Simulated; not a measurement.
## InSb: how the energy converges with the cutoff

InSb, P1, a = 4.313 Å, b = 4.299 Å, c = 6.195 Å, α, β, γ = 90.4°, 90.7°, 91.1°. The program: PBE, PAW, cutoff varied, Γ-centred 8×8×6 mesh on 4 atoms, Gaussian smearing 0.10 eV; no spin polarisation. Single points at one geometry with displaced atoms, the cutoff alone changed; ΔE is the energy at zero smearing over the run at 600 eV. The runs up to 350 eV lie under the cutoff recommended for these PAW datasets.

```tsv
cutoff (eV)	ΔE (meV/atom)
200	9236.33
250	1036.78
300	?
350	4.68
420	1.42
```

**Question.** Assume ΔE falls exponentially with the cutoff, fit y = ln ΔE against x, the cutoff in eV, to the other rows, and predict the missing value.

**Answer.** y = 9.131, 6.944, 1.543, 0.351. Means x = 305.0, y = 4.4922; Σ(Δx)² = 29300, ΣΔxΔy = -1231; the slope is their ratio. y = 17.31 − 0.04201 x, a factor of ten per 55 eV. At 300 eV this gives ΔE = 110.72 meV/atom. The run gave 82.05, a ratio of 1.35. Between neighbouring rows the decay runs from a factor of ten per 40 eV to one per 135 eV, so one exponential is only a rough guide. The fast fall gives way to a slow tail.

This form isn't the usual stable structure of the compound.

Cost: 6 runs of about 4.9 core-minutes in all, on Arm Neoverse V2 (shared hosts).